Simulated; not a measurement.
# TiFe (Pm-3m): further runs

Aim: see how the results for TiFe move with the level of theory and the settings. Levels: RPBE+D3(BJ), RPBE+D4, revPBE+D3(BJ). Tasks: relaxation of cell and atoms.

All numbers are computed with an electronic-structure code; they aren't measurements. Logs are shortened: lines on timing, memory, paths and dates and some standing lists are left out, and cuts for length are marked.

## 1. The structure

The structure is cubic, space group Pm-3m (No. 221). Conventional cell: a = 2.976 Å, b = 2.976 Å, c = 2.976 Å, α = 90.00°, β = 90.00°, γ = 90.00°. Around Fe (site symmetry m-3m) lie 8 Ti at 2.58 Å. Around Ti (site symmetry m-3m) lie 8 Fe at 2.58 Å.

## 2. Relaxation of cell and atoms, RPBE+D3(BJ), collinear spin, ferromagnetic start

input.yaml

```yaml
crystal:
  lattice:
    - [2.976, 0.0, 0.0]
    - [0.0, 2.976, 0.0]
    - [0.0, 0.0, 2.976]
  atoms:
    - { symbol: Fe, position: [0.0, 0.0, 0.0], spin: 3.0 }
    - { symbol: Ti, position: [0.5, 0.5, 0.5], spin: 1.0 }
hamiltonian:
  xc: rpbe
  pseudopotentials: { kind: paw }
  dispersion: d3bj
magnetization:
  spin_polarized: true
kpoints:
  mp_grid: { grid: [9, 9, 9] }
scf:
  occupations: { method: fermi_dirac, width: 0.05 }
output:
  forces: true
  stress: true
relax:
  f_tol: 0.01
  max_steps: 40
  cell: { stress_tol: 0.05 }
```

Potentials or basis: built-in PAW.

Launch:

```sh
$ dft run input.yaml --threads 2 --pin off --max-ram 5632MiB --backend cpu --events-out ev --progress --plain --runs-dir out
```

The log of the run:

```text
Warning: RAYON_NUM_THREADS=2 ignored (pool sized by the plan → 2); use --threads N
Engine: dft, x86_64-unknown-linux-gnu
Pseudopotentials: kind: paw
Pseudopotential: Fe, paw, valence charge 16, recommended cutoff 420 eV (normal), Fe.paw
Pseudopotential: Ti, paw, valence charge 12, recommended cutoff 420 eV (normal), Ti.paw
Functional definition: RPBE
  parameter kappa = 0.804
  parameter beta = 0.06672455060314922
  exchange = rpbe_x(kappa = kappa, mu = beta*pi^2/3)
  correlation = pbe_c(beta = beta)
Crystal: 2 atoms, lattice volume = 26.357 Å³
Basis set: ecut = 420 eV, 485 PW (Γ), exchange–correlation on 40×40×40 points (8 copies of the dense FFT grid, shifted against one another)
Bands: 20, of which v1, the nominal top of the filled ones, is band 14 counted from 1 (13 counted from 0)
Symmetry: 48 space group operations
Space group: Pm-3m (ITA 221), of the structure as read, at distance tolerance 3.0e-5 Å
Magnetic group: BNS 221.92 (UNI 1594), of the structure as read, at distance tolerance 3.0e-5 Å
k-points: 35 of 729
Non-local potential: Fe, projectors of the file, l = 0: 3, l = 1: 2, l = 2: 3, l = 3: 1
Non-local potential: Ti, projectors of the file, l = 0: 3, l = 1: 2, l = 2: 3, l = 3: 1
PAW form: soft (Blöchl's): semilocal exchange-correlation on the pseudo side does not see the compensation charge
PAW frozen core: Fe, regenerated for the run's functional, and the local potential with it (the file was generated under x = pbe(κ = 0.804, μ = 0.2195149727645171), c = pbe(β = 0.06672455060314922))
PAW frozen core: Ti, regenerated for the run's functional, and the local potential with it (the file was generated under x = pbe(κ = 0.804, μ = 0.2195149727645171), c = pbe(β = 0.06672455060314922))
PAW one-centre angular grid: Fe, 590 points (default); XC on 64 Gauss nodes
PAW one-centre angular grid: Ti, 590 points (default); XC on 64 Gauss nodes
Initial density: superposition of atomic densities (chi_scale 0.1, normalization cell)
Starting moments: Σ|m| = 4 μB on 2 of 2 sites
Initial wavefunctions: pseudopotential atomic-orbital guess
Functional: x = rpbe, c = pbe(β = 0.06672455060314922)
SCF iter   1: F=—  HF=-6994.503450 eV  |F-HF|=—  |Δ(HF+E_count)|=         —  Δρ=9.23e-2 (↑9.23e-2 ↓3.60e-2)  dr2=1.69e0  dr2_m=7.10e-1  M=2.341 μB ∫|m|=2.487 μB  β_m=0.30  ethr=3.10e-3  ⟨swp⟩=3.8  Hψ=5288  notcnv=0
Mixer restart at iter 1: flushing history
preconditioner: auto → none  [metal: Δε(μ)=0.019 eV  Ē_g=5.695 eV  σ=0.050 eV  W_gap=0.10  n_scr=6 (ndim 8)  ℏωp=25.1 eV  f_vac=0.000  D(μ)=3.09/eV (n_scr^D=32)  sad-step TF]
SCF iter   2: F=—  HF=-6994.165255 eV  |F-HF|=—  |Δ(HF+E_count)|=   3.38e-1  Δρ=6.21e-2 (↑6.21e-2 ↓3.51e-2)  dr2=5.65e-1  dr2_m=4.99e-1  M=2.098 μB ∫|m|=2.366 μB  β_m=0.55  ethr=3.10e-3  ⟨swp⟩=2.4  Hψ=2528  notcnv=0  defer=40
SCF iter   3: F=—  HF=-6995.243453 eV  |F-HF|=—  |Δ(HF+E_count)|=    1.08e0  Δρ=6.46e-2 (↑6.46e-2 ↓3.71e-2)  dr2=1.22e0  dr2_m=3.52e-1  M=1.417 μB ∫|m|=2.391 μB  β_m=0.49  ethr=2.02e-3  ⟨swp⟩=3.2  Hψ=3053  notcnv=0  defer=40
SCF iter   4: F=—  HF=-6995.466172 eV  |F-HF|=—  |Δ(HF+E_count)|=   2.23e-1  Δρ=2.98e-2 (↑2.33e-2 ↓2.98e-2)  dr2=6.19e-2  dr2_m=1.57e-1  M=1.042 μB ∫|m|=2.439 μB  β_m=0.29  ethr=2.02e-3  ⟨swp⟩=2.8  Hψ=2879  notcnv=0  defer=41
SCF iter   5: F=—  HF=-6996.246702 eV  |F-HF|=—  |Δ(HF+E_count)|=         —  Δρ=1.06e-1 (↑1.06e-1 ↓9.33e-2)  dr2=4.65e-2  dr2_m=2.35e0  M=0.043 μB ∫|m|=1.101 μB  β_m=1.00  ethr=2.21e-4  ⟨swp⟩=2.4  Hψ=2303  notcnv=0  defer=41
Mixer restart at iter 5: flushing history
SCF iter   6: F=—  HF=-6995.981247 eV  |F-HF|=—  |Δ(HF+E_count)|=   2.65e-1  Δρ=3.97e-2 (↑1.90e-2 ↓3.97e-2)  dr2=7.68e-1  dr2_m=2.65e-2  M=0.062 μB ∫|m|=0.883 μB  β_m=0.64  ethr=1.79e-4  ⟨swp⟩=2.9  Hψ=3298  notcnv=0  defer=46
SCF iter   7: F=—  HF=-6996.409262 eV  |F-HF|=—  |Δ(HF+E_count)|=   4.28e-1  Δρ=9.08e-2 (↑9.08e-2 ↓4.85e-2)  dr2=4.36e0  dr2_m=1.12e-1  M=-0.016 μB ∫|m|=0.586 μB  β_m=0.36  ethr=1.79e-4  ⟨swp⟩=4.0  Hψ=3949  notcnv=0  defer=15  recentre
SCF iter   8: F=—  HF=-6995.929263 eV  |F-HF|=—  |Δ(HF+E_count)|=   4.80e-1  Δρ=2.00e-2 (↑8.53e-3 ↓2.00e-2)  dr2=3.23e-2  dr2_m=4.92e-2  M=0.017 μB ∫|m|=0.700 μB  β_m=0.35  ethr=1.79e-4  ⟨swp⟩=3.4  Hψ=3830  notcnv=0  defer=18
SCF iter   9: F=—  HF=-6995.930151 eV  |F-HF|=—  |Δ(HF+E_count)|=   8.87e-4  Δρ=1.29e-2 (↑1.24e-2 ↓1.29e-2)  dr2=3.85e-4  dr2_m=3.84e-2  M=-0.001 μB ∫|m|=0.567 μB  β_m=0.22  ethr=1.15e-4  ⟨swp⟩=2.3  Hψ=2328  notcnv=0  defer=12
SCF iter  10: F=—  HF=-6995.935283 eV  |F-HF|=—  |Δ(HF+E_count)|=   5.13e-3  Δρ=7.70e-3 (↑7.70e-3 ↓6.06e-3)  dr2=8.97e-3  dr2_m=9.49e-3  M=-0.012 μB ∫|m|=0.351 μB  β_m=0.35  ethr=1.38e-6  ⟨swp⟩=3.0  Hψ=3032  notcnv=0  defer=12
SCF iter  11: F=—  HF=-6995.936789 eV  |F-HF|=—  |Δ(HF+E_count)|=   1.51e-3  Δρ=5.03e-3 (↑5.03e-3 ↓3.33e-3)  dr2=5.14e-3  dr2_m=3.24e-3  M=-0.007 μB ∫|m|=0.013 μB  β_m=0.85  ethr=1.38e-6  ⟨swp⟩=3.0  Hψ=3130  notcnv=0  defer=12
SCF iter  12: F=—  HF=-6995.936301 eV  |F-HF|=—  |Δ(HF+E_count)|=   4.88e-4  Δρ=2.05e-3 (↑2.05e-3 ↓1.01e-3)  dr2=1.51e-3  dr2_m=1.82e-4  M=-0.003 μB ∫|m|=0.062 μB  β_m=0.91  ethr=1.38e-6  ⟨swp⟩=2.2  Hψ=3156  notcnv=0  defer=5
SCF iter  13: F=—  HF=-6995.936208 eV  |F-HF|=—  |Δ(HF+E_count)|=   9.31e-5  Δρ=7.87e-4 (↑7.87e-4 ↓6.03e-4)  dr2=1.79e-5  dr2_m=1.14e-4  M=-0.001 μB ∫|m|=0.033 μB  β_m=0.96  ethr=1.38e-6  ⟨swp⟩=2.0  Hψ=2381  notcnv=0  defer=5
[... 110 lines left out ...]
iter 1 solved again at ethr=6.79e-10 eV; its pass at ethr=3.10e-3 eV (dr2=1.90e-7 eV) is discarded
SCF iter   1: F=—  HF=-6996.530519 eV  |F-HF|=—  |Δ(HF+E_count)|=         —  Δρ=3.46e-7 (↑2.68e-7 ↓3.46e-7)  dr2=9.78e-11  dr2_m=7.12e-13  M=0.000 μB ∫|m|=0.000 μB  β_m=0.65  ethr=6.79e-10  ⟨swp⟩=4.1  Hψ=10356  notcnv=0
preconditioner: auto → none  [insulator: Δε(μ)=0.195 eV  Ē_g=15.795 eV  σ=0.050 eV  W_gap=0.67  n_scr=6 (ndim 8)  ℏωp=33.7 eV  f_vac=0.000  D(μ)=0.22/eV (n_scr^D=0)  ε∞_Penn≈5.6]
SCF iter   2: F=—  HF=-6996.530519 eV  |F-HF|=—  |Δ(HF+E_count)|=  2.47e-10  Δρ=2.82e-7 (↑2.82e-7 ↓2.17e-7)  dr2=2.43e-11  dr2_m=2.56e-13  M=0.000 μB ∫|m|=0.000 μB  β_m=0.40  ethr=1.00e-12  ⟨swp⟩=2.1  Hψ=2401  notcnv=0
SCF iter   3: F=—  HF=-6996.530519 eV  |F-HF|=—  |Δ(HF+E_count)|=  1.00e-11  Δρ=1.36e-7 (↑9.51e-8 ↓1.36e-7)  dr2=1.62e-11  dr2_m=2.04e-13  M=0.000 μB ∫|m|=0.000 μB  β_m=0.50  ethr=1.00e-12  ⟨swp⟩=1.1  Hψ=1421  notcnv=0
SCF iter   4: F=—  HF=-6996.530519 eV  |F-HF|=—  |Δ(HF+E_count)|=  8.64e-11  Δρ=1.00e-7 (↑8.13e-8 ↓1.00e-7)  dr2=1.01e-11  dr2_m=4.00e-14  M=0.000 μB ∫|m|=0.000 μB  β_m=0.55  ethr=1.00e-12  ⟨swp⟩=1.0  Hψ=1402  notcnv=0
SCF iter   5: F=—  HF=-6996.530519 eV  |F-HF|=—  |Δ(HF+E_count)|=  5.55e-11  Δρ=3.08e-8 (↑2.87e-8 ↓3.08e-8)  dr2=5.88e-13  dr2_m=3.81e-15  M=-0.000 μB ∫|m|=0.000 μB  β_m=0.78  ethr=1.00e-12  ⟨swp⟩=1.8  Hψ=1560  notcnv=0
SCF iter   6: F=—  HF=-6996.530519 eV  |F-HF|=—  |Δ(HF+E_count)|=  2.73e-12  Δρ=2.09e-8 (↑2.09e-8 ↓2.05e-8)  dr2=3.71e-13  dr2_m=1.09e-16  M=-0.000 μB ∫|m|=0.000 μB  β_m=0.82  ethr=1.00e-12  ⟨swp⟩=1.0  Hψ=1400  notcnv=0
SCF iter   7: F=-6996.530519 eV  HF=-6996.530519 eV  |F-HF|=3.64e-12  |Δ(HF+E_count)|=  9.09e-13  Δρ=6.11e-8 (↑6.11e-8 ↓6.00e-8)  dr2=3.42e-12  dr2_m=6.99e-17  M=-0.000 μB ∫|m|=0.000 μB  ethr=1.00e-12  ⟨swp⟩=3.1  Hψ=4587  notcnv=0
the starting moments were not kept: the SCF closed with an absolute magnetisation of 2.0e-8 μB, where they sum to 4 μB in size (2 sites). That is at most 0.1 of that sum. Measured as dr2_m measures the in/out step, that magnetisation stands 2.3e-16 eV from none, at or under the dr2_threshold of 2.0e-11 eV: it is no larger than a step whose dr2_m would equal this threshold.
SCF 8 converged in 7 iterations: F = -6996.530519 eV  dr2 = 3.42e-12
relax step   8: F+E_penalty+E_count = -6996.53051851 eV  Δ(F+E_penalty+E_count) = -2.100e-8 eV  max|allowed force component| = 1.676e-30 eV/Å  Δτ_max = 0.0000 Å  P = +0.001 GPa  Ω = 21.848 Å³  stress off target by 1.35e-3 GPa  SCF on the basis re-selected at this cell (its energy is not comparable with the rows above)  (7 SCF iters)
basis re-selected at this cell: Δ(F+E_penalty+E_count) = -2.100e-8 eV, ΔP = +0.001 GPa vs the last step (what re-selecting the basis moved, of the pressure what is left beyond the Pulay correction that the steps carried, after the strain that the cell walked since its last selection, with what the two solves' SCF thresholds leave and, on support functions, any second-order correction that the steps lacked; it is no measure of the basis error at this ecutwfc). This SCF's stress stands 1.35e-3 GPa from its target on what of the cell is left free (relax.cell.stress_tol is 5.00e-2 GPa) and its largest allowed force component is 1.68e-30 eV/Å (relax.f_tol is 1.00e-2 eV/Å): within both
SCF converged after 7 iterations
Magnetization: -0.0000 μB (14.0000 up, 14.0000 down)
Absolute magnetization: 0.0000 μB (∫|ρ↑−ρ↓|, with the PAW one-centre terms)
Spin contamination: 0.0000 ħ² per cell (⟨S²⟩ above its minimum at these occupations)
Per-site moments (μB) at R_I (Å): [(9.88557810745336e-9, 0.9986840834253107), (-6.292438153108423e-9, 0.9986840834253107)]
Free energy (F): -6996.530519 eV
Harris-Foulkes:  -6996.530519 eV  (|F-HF|=3.64e-12)
Internal energy: -6996.528258 eV  (E = F + TS)
E sigma→0 (E₀):  -6996.529388 eV
Entropy (-TS):   -0.002261 eV (-1.130 meV/atom)
Fermi energy:    21.213409 eV
--- Per-component energies (eV) ---
  E_band       = -241.804558
  E_kinetic    = 642.378308
  E_local      = -2628.825698  (includes V_loc(G=0)·N_el)
  E_nonlocal   = 218.765398
  E_hartree    = 1138.481949
  E_xc         = -221.581832
  E_vxc        = -281.817693  (∫ρ·V_xc dr)
  E_paw        = -2422.602740  (= ΣΔE_a)
  E_vpaw       = -469.269880  (= ΣTr[D̂ρ^β])
  E_aug_tail   = 0.001030  (compensation charges beyond the density's cutoff)
  E_ewald      = -3715.978374
  E_disp       = -7.065912  (pairwise vdW)
  E_core_change = -0.100389  (= ΣΔE_core)
  E_smearing   = -0.002261  (= −TS)
  E_closure    = 0.000000  (closes the sum)
  Σ components = -6996.530519   (vs F -6996.530519, Δ=0.00e0)
--- Forces (eV/Å), atoms counted from 1 ---
  atom   1  Fe    -0.00000000    -0.00000000    -0.00000000
  atom   2  Ti    -0.00000000     0.00000000     0.00000000
  max |Σ_I F_I| component: 3.81e-30 eV/Å
--- Stress (GPa, compression-positive) ---
        0.001352       0.000000       0.000000
        0.000000       0.001352      -0.000000
        0.000000      -0.000000       0.001352
  P = ⅓ Tr σ = 0.0014 GPa (0.014 kbar)
--- Relaxed structure (6 steps of the walk, 6 accepted, 2 SCFs on fresh bases) ---
  F+E_penalty+E_count = -6996.53051851 eV   max|allowed force component| = 1.676e-30 eV/Å   (the final SCF, on the basis selected at the relaxed cell)
  cell:  # Å, volume = 21.8484 Å³
    - [2.7955904213381713, -7.753874203184028e-34, 1.4123486258839729e-33]
    - [-7.753874203184028e-34, 2.7955904213381713, -6.419766481290787e-35]
    - [1.5407439555097885e-33, 6.419766481290786e-35, 2.7955904213381713]
  atoms:
    - { symbol: Fe, position: [6.616105636636818e-38, 3.6865862269999907e-38, -4.5983048775779715e-49] }
    - { symbol: Ti, position: [0.5, 0.5, 0.5] }
```

Wall time 12 s (2 threads of Intel Xeon Platinum 8259CL at 2.50GHz (Skylake/Cascade Lake), shared host); peak memory 0.38 GiB.

Results:

* Free energy: -6996.5305 eV
* Relaxed volume: 10.92 Å³/atom
* Relaxed cell: a = 2.796 Å, b = 2.796 Å, c = 2.796 Å, α = 90.00°, β = 90.00°, γ = 90.00°
* Space group after relaxing (to 0.05 Å): Pm-3m (No. 221)
* Energy gained by relaxing: 297.1 meV/atom
* Ionic steps: 8
* Pressure after relaxing: 0.0 GPa
* Net moment: 0.00 μB per cell
* Absolute moment: 0.00 μB per cell

Step by step:
```csv
step,energy change (eV),largest force (eV/Å),volume (Å³)
1,0.0000,0.0000,26.36
2,-0.5706,0.0000,22.69
3,-0.5951,0.0000,21.57
4,-0.5978,0.0000,21.85
5,-0.5979,0.0000,21.84
6,-0.5943,0.0000,21.84
7,-0.5943,0.0000,21.85
8,-0.5943,0.0000,21.85
```

Final structure:
```yaml
crystal:
  lattice:
    - [2.79559, 0.00000, 0.00000]
    - [0.00000, 2.79559, 0.00000]
    - [0.00000, 0.00000, 2.79559]
  atoms:
    - { symbol: Fe, position: [0.00000, 0.00000, 0.00000] }
    - { symbol: Ti, position: [0.50000, 0.50000, 0.50000] }
```

Caveat: the volume moved by over 15 %; the starting moments collapsed, and a magnetic state may lie lower; the plane-wave basis is chosen anew once the cell has moved, so the energies of steps on either side of that aren't comparable; the volume moved by -17 % from the deposited cell, more than functionals usually miss; the PAW data sets come from PBE, with cores solved anew for the run's functional, which leaves a small shift of forces and pressure; the starting moments weren't kept.

(Part 1 of 2 ends here.)
